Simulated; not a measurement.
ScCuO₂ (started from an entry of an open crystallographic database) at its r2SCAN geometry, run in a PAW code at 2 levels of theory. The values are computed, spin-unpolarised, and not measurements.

The LDA input:
```yaml
crystal:
  lattice:
    - [1.6079303908, 0.928339044, 5.6768667801]
    - [-1.6079303908, 0.928339044, 5.6768667801]
    - [0.0, -1.8566780879, 5.6768667801]
  atoms:
    - { symbol: Sc, position: [0.5, 0.5, 0.5] }
    - { symbol: Cu, position: [0.0, 0.0, 0.0] }
    - { symbol: O, position: [0.106959832, 0.106959832, 0.106959832] }
    - { symbol: O, position: [0.893040168, 0.893040168, 0.893040168] }
kpoints:
  mp_grid: { grid: [10, 10, 10] }
  band_path:
    path:
      - [0.0, 0.0, 0.0]
      - [0.5, 0.5, 0.5]
      - [0.8155052536, 0.1844947464, 0.5]
      - [0.5, -0.1844947464, 0.1844947464]
      - [0.5, 0.0, 0.0]
      - [0.3422473732, -0.3422473732, 0.0]
      - [0.6577526268, 0.0, 0.3422473732]
      - [0.5, 0.0, 0.5]
      - [0.0, 0.0, 0.5]
    npoints: 1
hamiltonian:
  xc: lda
scf:
  occupations: { method: fixed }
  n_extra_bands: 5
output:
  forces: true
  stress: true
  eigenvalues: true
  write_density: true
  write_potential: true
  elf: true
  volumetric_format: npy
```

Main results, then, where recorded, the levels near the gap in eV from the Fermi energy (columns number the bands from 0), one row a point of the path (Γ, T, H₂, H₀, L, S₀, S₂, F, L):
```
Crystal: 4 atoms, lattice volume = 50.843 Å³
Symmetry: 12 space group operations
Space group: R-3m (ITA 166)
```
```
Basis set: ecut = 420 eV, 1003 PW (Γ), FFT grids on a1−a2, a2, −a2+a3
k-points: 116 of 1000
SCF 1 converged in 8 iterations: F = -9759.927003 eV  dr2 = 1.76e-8
Free energy (F): -9759.927003 eV
Fermi energy:    9.062492 eV
--- Forces (eV/Å), atoms counted from 1 ---
  atom   1  Sc      0.00000      0.00000      0.00000
  atom   2  Cu      0.00000      0.00000      0.00000
  atom   3  O       0.00000      0.00000    -0.09766
  atom   4  O       0.00000      0.00000      0.09766
--- Stress (GPa, compression-positive) ---
       -5.911609       0.000000       0.000000
        0.000000      -5.911609       0.000000
        0.000000       0.000000      -9.897635
  P = ⅓ Tr σ = -7.2403 GPa (-72.403 kbar)
```
```tsv
band_18	band_19	band_20	band_21	band_22	band_23
-1.282	-0.896	-0.896	2.563	3.399	3.399
-1.277	-0.204	-0.204	3.366	3.366	3.833
-0.783	-0.558	-0.065	3.176	3.982	4.181
-0.783	-0.558	-0.065	3.176	3.982	4.181
-0.562	-0.471	0.000	2.202	3.704	4.537
-0.794	-0.543	-0.060	3.147	4.025	4.148
-0.794	-0.543	-0.060	3.147	4.025	4.148
-0.843	-0.725	-0.134	3.083	3.515	4.096
-0.562	-0.471	0.000	2.202	3.704	4.537
```

LDA gives a direct gap of 2.20 eV at L.

Q: Another run on the same cell gave
```
Basis set: ecut = 420 eV, 1003 PW (Γ), FFT grids on a1−a3, a2−a3, a3
k-points: 32 of 216
SCF 1 stopped early in 3 iterations: F = -9900.374469 eV  dr2 = 1.18e-4
SCF 2 stopped early in 8 iterations: F = -9899.628459 eV  dr2 = 6.86e-6
hybrid outer 1: dexx = +3.430e-2 eV, tail = 1.22e-4 eV
SCF 3 converged in 7 iterations: F = -9899.628187 eV  dr2 = 5.01e-10
hybrid outer 2: dexx = +3.126e-6 eV, tail = 7.17e-8 eV, Δε = 7.74e-3 eV, ΔF = 2.56e-3 eV/Å
SCF 4 converged in 2 iterations: F = -9899.628188 eV  dr2 = 1.25e-9
hybrid outer 3: dexx = +2.441e-9 eV, tail = 2.81e-9 eV, Δε = 1.40e-4 eV, ΔF = 3.48e-4 eV/Å
Free energy (F): -9899.628188 eV
Fermi energy:    8.716522 eV
--- Forces (eV/Å), atoms counted from 1 ---
  atom   1  Sc      0.00000      0.00000      0.00000
  atom   2  Cu      0.00000      0.00000      0.00000
  atom   3  O       0.00000      0.00000      0.20928
  atom   4  O       0.00000      0.00000    -0.20928
--- Stress (GPa, compression-positive) ---
        0.414616       0.000000       0.000000
        0.000000       0.414616       0.000000
        0.000000       0.000000       1.536932
  P = ⅓ Tr σ = 0.7887 GPa (7.887 kbar)
```
```tsv
band_18	band_19	band_20	band_21	band_22	band_23
-2.153	-1.713	-1.713	4.079	5.102	5.102
-2.150	-0.836	-0.836	5.075	5.075	5.479
-1.567	-1.269	-0.008	4.746	5.713	5.942
-1.567	-1.269	-0.008	4.746	5.713	5.942
-1.279	-1.201	-0.055	3.597	5.259	6.379
-1.574	-1.259	-0.003	4.706	5.759	5.887
-1.574	-1.259	-0.003	4.706	5.759	5.887
-1.691	-1.496	-0.209	4.670	4.754	5.858
-1.279	-1.201	-0.055	3.597	5.259	6.379
```
Which level of theory and mesh gave it?

A: It is HSE06, judged by the exchange loop and the size of the gap (a near hybrid could fit too), on 6×6×6; the blocks that differ from the first input, but for the band path:
```yaml
kpoints:
  mp_grid: { grid: [6, 6, 6] }
hamiltonian:
  xc: hse06
```
With HSE06 the valence top lies at H₀–L (0.10 of the way from H₀) and the conduction bottom at L, 3.60 eV higher; the smallest vertical gap, at L, is 3.65 eV. The mean pressure at these positions is +0.8 GPa, compression counted positive. (The program warns that its thresholds are loose for a hybrid's stress.)

The hybrids run on coarser meshes, which limits their stresses and small splittings of levels.

Totals of different functionals can't be compared.

Cost: 5 timed runs behind this (inputs of 4 atoms) needed 3.9 s to 2.4 min of wall time each (median 12 s), on 2 threads (processor not recorded). For example: LDA single point, 4.1 s; r2SCAN relaxation, 20 s; HSE06 single point, 2.4 min. Launch command: `dft run input.yaml --threads 2 --pin off --max-ram 2211MiB --backend cpu --events-out ev --progress --plain --runs-dir out`. This isn't a like-for-like benchmark. The program was a development build.
